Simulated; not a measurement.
Input and command of a calculation (plane waves; scalar-relativistic PAW potentials unless the input names others):

```yaml
crystal:
  lattice:
    - [4.365290889, 0.0, 0.0]
    - [0.0, 4.365290889, 0.0]
    - [0.0, 0.0, 4.365290889]
  atoms:
    - { symbol: Ca, position: [0.5, 0.5, 0.5] }
    - { symbol: Sn, position: [0.0, 0.0, 0.0] }
    - { symbol: O, position: [0.0, 0.5, 0.5] }
    - { symbol: O, position: [0.5, 0.0, 0.5] }
    - { symbol: O, position: [0.5, 0.5, 0.0] }
kpoints:
  mp_grid: { grid: [8, 8, 8] }
hamiltonian:
  xc: pbesol
scf:
  occupations: { method: gaussian, width: 0.1 }
output:
  forces: true
  eigenvalues: true
  stress: true
```

```bash
dft run input.yaml --threads 1 --pin off --max-ram 2560MiB --backend cpu --events-out ev --progress --plain --runs-dir out
```

Abridged log:
```
Basis set: ecut = 420 eV, 1647 PW (Γ), exchange–correlation on 60×60×60 points (8 copies of the dense FFT grid, shifted against one another)
Bands: 26, of which v1, the nominal top of the filled ones, is band 21 counted from 1 (20 counted from 0)
Symmetry: 48 space group operations
k-points: 35 of 512
SCF iter   1: F=—  HF=-9422.151668 eV  |F-HF|=—  |Δ(HF+E_count)|=         —  Δρ=1.42e-2  dr2=1.65e-1  ethr=1.77e-3  ⟨swp⟩=7.8  Hψ=4522  notcnv=0
SCF iter   2: F=—  HF=-9422.120786 eV  |F-HF|=—  |Δ(HF+E_count)|=   3.09e-2  Δρ=4.96e-3  dr2=2.57e-2  ethr=3.93e-4  ⟨swp⟩=1.9  Hψ=1289  notcnv=0
SCF iter   3: F=—  HF=-9422.116365 eV  |F-HF|=—  |Δ(HF+E_count)|=   4.42e-3  Δρ=1.09e-3  dr2=1.05e-3  ethr=6.12e-5  ⟨swp⟩=2.0  Hψ=1142  notcnv=0
SCF iter   4: F=—  HF=-9422.116269 eV  |F-HF|=—  |Δ(HF+E_count)|=   9.60e-5  Δρ=2.42e-4  dr2=7.64e-5  ethr=2.49e-6  ⟨swp⟩=2.5  Hψ=1237  notcnv=0
SCF iter   5: F=—  HF=-9422.116601 eV  |F-HF|=—  |Δ(HF+E_count)|=   3.31e-4  Δρ=1.24e-4  dr2=7.61e-6  ethr=1.82e-7  ⟨swp⟩=2.7  Hψ=1586  notcnv=0
SCF iter   6: F=—  HF=-9422.116599 eV  |F-HF|=—  |Δ(HF+E_count)|=   2.18e-6  Δρ=3.36e-5  dr2=1.25e-6  ethr=1.81e-8  ⟨swp⟩=2.0  Hψ=1475  notcnv=0
SCF iter   7: F=-9422.116598 eV  HF=-9422.116598 eV  |F-HF|=9.06e-9  |Δ(HF+E_count)|=   2.71e-7  Δρ=1.10e-5  dr2=6.87e-8  ethr=2.38e-10  ⟨swp⟩=4.1  Hψ=4132  notcnv=0
SCF 1 converged in 7 iterations: F = -9422.116598 eV  dr2 = 6.87e-8
SCF converged after 7 iterations
Free energy (F): -9422.116598 eV
Harris-Foulkes:  -9422.116598 eV  (|F-HF|=9.06e-9)
Internal energy: -9422.062348 eV  (E = F + TS)
E sigma→0 (E₀):  -9422.089473 eV
Entropy (-TS):   -0.054250 eV (-10.850 meV/atom)
Fermi energy:    4.961495 eV
--- Forces (eV/Å), atoms counted from 1 ---
  atom   1  Ca     0.00000000     0.00000000     0.00000000
  atom   2  Sn     0.00000000     0.00000000     0.00000000
  atom   3  O      0.00000000     0.00000000     0.00000000
  atom   4  O      0.00000000     0.00000000     0.00000000
  atom   5  O      0.00000000     0.00000000     0.00000000
--- Stress (GPa, compression-positive) ---
       -4.961810       0.000000       0.000000
        0.000000      -4.961810       0.000000
        0.000000       0.000000      -4.961810
  P = ⅓ Tr σ = -4.9618 GPa (-49.618 kbar)
```

Apart from outputs and empty bands, the input differs from a reference run on usual settings in hamiltonian.xc: "r2scan" → "pbesol"; basis.ecutwfc: 500 → not typed. The reference, at the same geometry (not necessarily relaxed), gave pressure -3.46 GPa, largest force 0.000 eV/Å, no gap on the mesh. This run converged in 7 SCF iterations (reference: 7) with a total energy on another zero, pressure -4.96 GPa, largest force 0.000 eV/Å, no gap on the mesh.

Time: 3.3 s on 1 thread of AMD EPYC 7R32 (Zen 2), with other jobs on the host, peak memory 0.41 GiB.